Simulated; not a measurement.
Al3Ni5: a faulty run and its cure

Intended: Al3Ni5, PBE, plane waves and PAW. The input:

```yaml
crystal:
  lattice:
    - [3.2778494058, -3.7004715487, 0.0]
    - [3.2778494058, 3.7004715487, 0.0]
    - [0.0, 0.0, 3.72527337]
  atoms:
    - { symbol: Al, position: [0.5, 0.5, 0.0] }
    - { symbol: Al, position: [0.77873701, 0.22126299, 0.5] }
    - { symbol: Al, position: [0.22126299, 0.77873701, 0.5] }
    - { symbol: Ni, position: [0.0, 0.0, 0.0] }
    - { symbol: Ni, position: [0.0, 0.5, 0.0] }
    - { symbol: Ni, position: [0.5, 0.0, 0.0] }
    - { symbol: Ni, position: [0.27589205, 0.27589205, 0.5] }
    - { symbol: Ni, position: [0.72410795, 0.72410795, 0.5] }
basis:
  ecutwfc: 420
kpoints:
  mp_grid: { grid: [8, 8, 10] }
hamiltonian:
  xc: PW91x
scf:
  occupations: { method: gaussian, width: 0.1 }
output:
  forces: true
  stress: true
  eigenvalues: true
```

Command:

```bash
dft run input.yaml --threads 2 --pin off --max-ram 5120MiB --backend cpu --events-out ev --progress --plain --runs-dir out
```

Output, shortened:

```text
Error: YAML parse error: error: line 20 column 7: hamiltonian.xc: unknown variant `PW91x`, expected one of `lda`, `lda-pw`, `pw92`, `pbe`, `pbesol`, `rpbe`, `revpbe`, `blyp`, `pbe0`, `revpbe0`, `b3lyp`, `b3lyp5`, `hse06`, `wpbeh`, `hiss`, `lc_wpbe`, `cam_b3lyp`, `hf`, `r2scan`, `r2scanh`, `r2scan0`, `r2scan50`
  --> <input>:20:7
   |
18 |   mp_grid: { grid: [8, 8, 10] }
19 | hamiltonian:
20 |   xc: PW91x
   |       ^ hamiltonian.xc: unknown variant `PW91x`, expected one of `lda`, `lda-pw`, `pw92`, `pbe`, `pbesol`, `rpbe`, `revpbe`, `blyp`, `pbe0`, `revpbe0`, `b3lyp`, `b3lyp5`, `hse06`, `wpbeh`, `hiss`, `lc_wpbe`, `cam_b3lyp`, `hf`, `r2scan`, `r2scanh`, `r2scan0`, `r2scan50`
21 | scf:
22 |   occupations: { method: gaussian, width: 0.1 }
   |
```

Problem. What is the cause?
A. A Hubbard U on a species that isn't in the cell
B. A total moment locked at a wrong value
C. One k-point for a metal
D. A functional's name that the program doesn't know
E. A smearing wider than the gap allows

Solution. D. The name isn't in the program's list. The cure is a listed name.

Mended input, as a difference:

```diff
 hamiltonian:
-  xc: PW91x
+  xc: pbe
```

With the mended input the run converges and gives no gap, a pressure of 6.87 GPa.

The mended run took 59 s on 2 threads of Intel(R) Xeon(R) Processor @ 2.50GHz (Skylake/Cascade Lake) (shared host), peak memory 0.73 GiB.